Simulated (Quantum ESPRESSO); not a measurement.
# MnRh (Pm-3m) in Quantum ESPRESSO: notebook, part 3 of 3

Quantum ESPRESSO 7.5. The steps go on from the part before.

## (7) Relaxation of cell and atoms, PBEsol, collinear spin, ferromagnetic start, target pressure 30 GPa, at which the enthalpy is minimised

The input, pw.in:

```
&CONTROL
  calculation = 'vc-relax'
  prefix = 'pwscf'
  outdir = './tmp'
  pseudo_dir = './pseudo'
  tprnfor = .true.
  tstress = .true.
  disk_io = 'low'
  nstep = 40
  forc_conv_thr = 0.0004
  etot_conv_thr = 1d-05
/
&SYSTEM
  ibrav = 0
  nat = 2
  ntyp = 2
  ecutwfc = 52
  ecutrho = 414
  nbnd = 25
  occupations = 'smearing'
  smearing = 'fd'
  degauss = 0.00367493
  nspin = 2
  starting_magnetization(1) = 0.04
  starting_magnetization(2) = 0.2667
/
&ELECTRONS
  conv_thr = 4d-10
  electron_maxstep = 120
  mixing_beta = 0.3
/
&IONS
  ion_dynamics = 'bfgs'
/
&CELL
  cell_dynamics = 'bfgs'
  press = 300
  press_conv_thr = 0.3
/
ATOMIC_SPECIES
Rh   102.9055 rh_pbesol_v1.4.uspp.F.UPF
Mn    54.9380 mn_pbesol_v1.5.uspp.F.UPF
CELL_PARAMETERS bohr
   5.7523263234    0.0000000000    0.0000000000
   0.0000000000    5.7523263234    0.0000000000
   0.0000000000    0.0000000000    5.7523263234
ATOMIC_POSITIONS bohr
Rh     2.8761631617    2.8761631617    2.8761631617
Mn     0.0000000000    0.0000000000    0.0000000000
K_POINTS automatic
9 9 9 0 0 0
```

Potentials or basis: GBRV 1.5 PBEsol.

On the command line:

```sh
> OMP_NUM_THREADS=1 mpirun -n 2 pw.x -nk 2 -in pw.in > pw.out
```

pw.out:

```text
This program is part of the open-source Quantum ESPRESSO suite
     for quantum simulation of materials; please cite
[... 6 lines left out ...]
     using ibrav=0 with symmetry is DISCOURAGED, use correct ibrav instead

     K-points division:     npool     =       2
     Subspace diagonalization in iterative solution of the eigenvalue problem:
     a serial algorithm will be used

     G-vector sticks info
     --------------------
     sticks:   dense  smooth     PW     G-vecs:    dense   smooth      PW
     Sum        1093     553    177                27081     9771    1743

     Using Slab Decomposition

     bravais-lattice index     =            0
     lattice parameter (alat)  =       5.7523  a.u.
     unit-cell volume          =     190.3402 (a.u.)^3
     number of atoms/cell      =            2
     number of atomic types    =            2
     number of electrons       =        30.00
     number of Kohn-Sham states=           25
     kinetic-energy cutoff     =      52.0000  Ry
     charge density cutoff     =     414.0000  Ry
     scf convergence threshold =      4.0E-10
     mixing beta               =       0.3000
     number of iterations used =            8  plain     mixing
     energy convergence thresh.=      1.0E-05
     force convergence thresh. =      4.0E-04
     press convergence thresh. =      3.0E-01
     Exchange-correlation= SLA  PW   PSX  PSC
                           (   1   4  10   8   0   0   0)
     nstep                     =           40

     celldm(1)=   5.752326  celldm(2)=   0.000000  celldm(3)=   0.000000
     celldm(4)=   0.000000  celldm(5)=   0.000000  celldm(6)=   0.000000

     crystal axes: (cart. coord. in units of alat)
               a(1) = (   1.000000   0.000000   0.000000 )
               a(2) = (   0.000000   1.000000   0.000000 )
               a(3) = (   0.000000   0.000000   1.000000 )

     reciprocal axes: (cart. coord. in units 2 pi/alat)
               b(1) = (  1.000000  0.000000  0.000000 )
               b(2) = (  0.000000  1.000000  0.000000 )
               b(3) = (  0.000000  0.000000  1.000000 )

     PseudoPot. # 1 for Rh read from file:
     rh_pbesol_v1.4.uspp.F.UPF
     Pseudo is Ultrasoft + core correction, Zval = 15.0
     Generated by new atomic code, or converted to UPF format
     Using radial grid of  969 points,  7 beta functions with:
                l(1) =   0
                l(2) =   0
                l(3) =   1
                l(4) =   1
                l(5) =   2
                l(6) =   2
                l(7) =   2
     Q(r) pseudized with  8 coefficients,  rinner =    1.200   1.200   1.200
                                                       1.200   1.200

     PseudoPot. # 2 for Mn read from file:
     mn_pbesol_v1.5.uspp.F.UPF
     Pseudo is Ultrasoft + core correction, Zval = 15.0
     Generated by new atomic code, or converted to UPF format
     Using radial grid of  859 points,  6 beta functions with:
                l(1) =   0
                l(2) =   0
                l(3) =   1
                l(4) =   1
                l(5) =   2
                l(6) =   2
     Q(r) pseudized with  8 coefficients,  rinner =    0.950   0.950   0.950
                                                       0.950   0.950

     atomic species   valence    mass     pseudopotential
     Rh               15.00   102.90550     Rh( 1.00)
     Mn               15.00    54.93800     Mn( 1.00)

     Starting magnetic structure
     atomic species   magnetization
     Rh              0.040
     Mn              0.267

     48 Sym. Ops., with inversion, found

   Cartesian axes

     site n.     atom                  positions (alat units)
         1        Rh     tau(   1) = (   0.5000000   0.5000000   0.5000000  )
         2        Mn     tau(   2) = (   0.0000000   0.0000000   0.0000000  )

     number of k points=    35  Fermi-Dirac smearing, width (Ry)=  0.0037
                       cart. coord. in units 2pi/alat
        k(    1) = (   0.0000000   0.0000000   0.0000000), wk =   0.0013717
        k(    2) = (   0.0000000   0.0000000   0.1111111), wk =   0.0082305
        k(    3) = (   0.0000000   0.0000000   0.2222222), wk =   0.0082305
        k(    4) = (   0.0000000   0.0000000   0.3333333), wk =   0.0082305
        k(    5) = (   0.0000000   0.0000000   0.4444444), wk =   0.0082305
        k(    6) = (   0.0000000   0.1111111   0.1111111), wk =   0.0164609
[... 27 lines left out ...]
        k(   34) = (   0.3333333   0.4444444   0.4444444), wk =   0.0329218
        k(   35) = (   0.4444444   0.4444444   0.4444444), wk =   0.0109739

     Dense  grid:    27081 G-vectors     FFT dimensions: (  40,  40,  40)

     Smooth grid:     9771 G-vectors     FFT dimensions: (  27,  27,  27)

     Check: negative core charge=   -0.000022
     Generating pointlists ...
     new r_m :   0.3572 (alat units)  2.0549 (a.u.) for type    1
     new r_m :   0.3572 (alat units)  2.0549 (a.u.) for type    2

     Initial potential from superposition of free atoms

     starting charge      28.9998, renormalised to      30.0000

     negative rho (up, down):  2.712E-02 2.513E-02
     Starting wfcs are   25 randomized atomic wfcs

     Self-consistent Calculation

     iteration #  1     ecut=    52.00 Ry     beta= 0.30
     Davidson diagonalization with overlap
     ethr =  1.00E-02,  avg # of iterations =  3.8

     negative rho (up, down):  2.682E-02 2.631E-02

     total energy              =    -381.89412602 Ry
     estimated scf accuracy    <       1.94305597 Ry

     total magnetization       =     3.68 Bohr mag/cell
     absolute magnetization    =     3.68 Bohr mag/cell
[... 103 lines left out ...]
     total energy              =    -382.25075694 Ry
     estimated scf accuracy    <       0.00000015 Ry

     total magnetization       =     4.08 Bohr mag/cell
     absolute magnetization    =     4.13 Bohr mag/cell

[... 51 further cycles ...]
     iteration #  7     ecut=    52.00 Ry     beta= 0.30
     Davidson diagonalization with overlap
     ethr =  4.19E-07,  avg # of iterations =  2.2

     negative rho (up, down):  2.624E-02 2.849E-02

     total energy              =    -382.23657036 Ry
     estimated scf accuracy    <       0.00019951 Ry

     total magnetization       =     3.86 Bohr mag/cell
     absolute magnetization    =     3.89 Bohr mag/cell
[... 97 lines left out ...]
     iteration # 16     ecut=    52.00 Ry     beta= 0.30
     Davidson diagonalization with overlap
     ethr =  1.00E-13,  avg # of iterations =  1.5

     negative rho (up, down):  2.625E-02 2.848E-02

     Magnetic moment per site  (integrated on atomic sphere of radius R)
     atom   1 (R=0.333)  charge= 12.6130  magn=  0.6078
     atom   2 (R=0.333)  charge= 13.3056  magn=  3.1051

     End of self-consistent calculation

 ------ SPIN UP ------------

          k = 0.0000 0.0000 0.0000 (  1021 PWs)   bands (ev):

   -58.8763 -27.7357 -27.7357 -27.7357 -25.0490 -25.0490 -25.0490  12.7820
    15.1936  15.1936  18.6075  18.6075  18.6075  20.6844  20.6844  22.3186
    22.3186  22.3186  31.2722  31.2722  31.2722  39.4170  39.4170  42.4535
    42.4535

          k = 0.0000 0.0000 0.1175 (  1013 PWs)   bands (ev):

   -58.8755 -27.7432 -27.7317 -27.7317 -25.0770 -25.0509 -25.0509  13.0578
    15.3264  15.3830  18.5990  18.5990  18.7060  20.4965  20.7567  21.9526
    21.9526  22.1910  30.0892  31.9360  31.9360  39.0334  39.8448  42.7394
    42.7394
[... 225 lines left out ...]
          k = 0.4699 0.4699 0.4699 (  1028 PWs)   bands (ev):

   -58.8540 -27.7873 -27.7827 -27.7827 -25.2404 -25.2404 -25.2348  16.5757
    16.7395  16.7395  18.2355  18.2355  18.2775  20.8563  20.8563  21.3912
    21.3912  29.0071  30.4619  30.4619  31.1775  33.0845  33.0845  33.3319
    35.0092

 ------ SPIN DOWN ----------

          k = 0.0000 0.0000 0.0000 (  1021 PWs)   bands (ev):

   -55.2574 -24.7111 -24.7111 -24.7111 -24.0046 -24.0046 -24.0046  13.2787
    16.1826  16.1826  19.7778  19.7778  19.7778  23.2198  23.2198  24.5392
    24.5392  24.5392  31.8878  31.8878  31.8878  40.6641  40.6641  42.6937
    42.6937

          k = 0.0000 0.0000 0.1175 (  1013 PWs)   bands (ev):

   -55.2564 -24.7176 -24.6944 -24.6944 -24.0361 -24.0192 -24.0192  13.5562
    16.3082  16.3744  19.7158  19.7158  19.8636  23.0065  23.2946  24.1570
    24.1570  24.4170  30.8096  32.6178  32.6178  40.2650  40.9824  42.8260
    43.0083
[... 225 lines left out ...]
          k = 0.4699 0.4699 0.4699 (  1028 PWs)   bands (ev):

   -55.2319 -24.7481 -24.7183 -24.7183 -24.2518 -24.2518 -24.2207  17.0523
    17.1807  17.1807  20.1944  20.1944  20.2495  22.2883  22.2883  24.3098
    24.3098  30.2544  31.6120  31.6120  32.4732  33.9052  33.9052  33.9516
    35.5739

     the Fermi energy is    21.8838 ev

!    total energy              =    -382.23659602 Ry
     estimated scf accuracy    <          3.5E-14 Ry
     smearing contrib. (-TS)   =      -0.00094124 Ry
     internal energy E=F+TS    =    -382.23565479 Ry

     The total energy is F=E-TS. E is the sum of the following terms:
     one-electron contribution =     -98.12797882 Ry
     hartree contribution      =      73.26897157 Ry
     xc contribution           =     -56.40815348 Ry
     ewald contribution        =    -300.96849406 Ry

     total magnetization       =     3.88 Bohr mag/cell
     absolute magnetization    =     3.90 Bohr mag/cell

     convergence has been achieved in  16 iterations

     negative rho (up, down):  2.625E-02 2.848E-02

     Forces acting on atoms (cartesian axes, Ry/au):

     atom    1 type  1   force =     0.00000000    0.00000000    0.00000000
     atom    2 type  2   force =     0.00000000    0.00000000    0.00000000

     Total force =     0.000000     Total SCF correction =     0.000000

     Computing stress (Cartesian axis) and pressure

     negative rho (up, down):  2.625E-02 2.848E-02
          total   stress  (Ry/bohr**3)                   (kbar)     P=      298.89
   0.00203178   0.00000000   0.00000000          298.89        0.00        0.00
   0.00000000   0.00203178   0.00000000            0.00      298.89        0.00
   0.00000000   0.00000000   0.00203178            0.00        0.00      298.89

=------------------------------------------------------------------------------=
   JOB DONE.
=------------------------------------------------------------------------------=
```

It took 2.3 min on 2 MPI ranks of Arm Neoverse V1, shared host; peak memory 0.32 GiB.

Results:

```yaml
Free_energy: -5200.5938 eV
Relaxed_volume: 11.94 Å³/atom
Relaxed_cell: a = 2.879 Å, b = 2.879 Å, c = 2.879 Å, α = 90.00°, β = 90.00°, γ = 90.00°
Space_group_after_relaxing_to_0.05_Å: Pm-3m (No. 221)
Energy_change_on_relaxing_the_enthalpy_is_what_falls: +95.4 meV/atom
Ionic_steps: 5
Pressure_after_relaxing: 29.9 GPa
Band_gap_on_the_k_mesh: none (metal or under the smearing width)
Net_moment: 3.88 μB per cell
Absolute_moment: 3.90 μB per cell
Site_moments: Rh +0.61; Mn +3.11 μB
Valence_electrons_inside_the_program's_atomic_spheres: Rh 12.61; Mn 13.31
```

Step by step:
| step | energy change (eV) | largest force (eV/Å) | pressure (GPa) | volume (Å³) |
| --- | --- | --- | --- | --- |
| 1 | 0.0000 | 0.0000 | -9.98 | 28.21 |
| 2 | 0.4351 | 0.0000 | 46.44 | 22.84 |
| 3 | 0.1376 | 0.0000 | 25.92 | 24.18 |
| 4 | 0.1859 | 0.0000 | 29.64 | 23.90 |
| 5 | 0.1908 | 0.0000 | 30.01 | 23.87 |

Final structure:
```
Rh Mn
1.0
     2.87940    0.00000    0.00000
     0.00000    2.87940    0.00000
     0.00000    0.00000    2.87940
Rh Mn
1 1
Cartesian
  1.4397 1.4397 1.4397
  0.0000 0.0000 0.0000
```

Levels at points of the mesh, in eV from the Fermi level:
Spin up:
| k point | band 14 | band 15 | band 16 | band 17 | band 18 | band 19 | band 20 | band 21 |
| --- | --- | --- | --- | --- | --- | --- | --- | --- |
| (0.00, 0.00, 0.00) | -1.20 | -1.20 | 0.43 | 0.43 | 0.43 | 9.39 | 9.39 | 9.39 |
Spin down:
| k point | band 9 | band 10 | band 11 | band 12 | band 13 | band 14 | band 15 | band 16 | band 17 | band 18 |
| --- | --- | --- | --- | --- | --- | --- | --- | --- | --- | --- |
| (0.00, 0.00, 0.00) | -5.70 | -5.70 | -2.11 | -2.11 | -2.11 | 1.34 | 1.34 | 2.66 | 2.66 | 2.66 |

Caveat: the volume moved by over 15 % at a fixed basis, so the end points are rough.

## (8) Summary

| cell | gap on the mesh (eV) | pressure (GPa) | moment (μB) |
| --- | --- | --- | --- |
| relaxed to 0.3 kbar | none | 0.0 | 4.04 |
| relaxed to 2 GPa | none | 1.9 | 4.03 |
| relaxed to 5 GPa | none | 4.9 | 4.02 |
| relaxed to 10 GPa | none | 9.9 | 3.98 |
| relaxed to 20 GPa | none | 19.9 | 3.93 |
| relaxed to 30 GPa | none | 29.9 | 3.88 |

Alike in all rows: task relaxation of cell and atoms; level PBEsol; potentials or basis GBRV 1.5 PBEsol; spin collinear, ferromagnetic start; k mesh 9 × 9 × 9; cutoff (eV) 707; smearing fermi-dirac 0.05 eV.

Caveats: the volume moved by over 15 % at a fixed basis, so the end points are rough (some runs).

Total energies depend on the potentials used, so only differences within one code and one set of settings carry meaning.
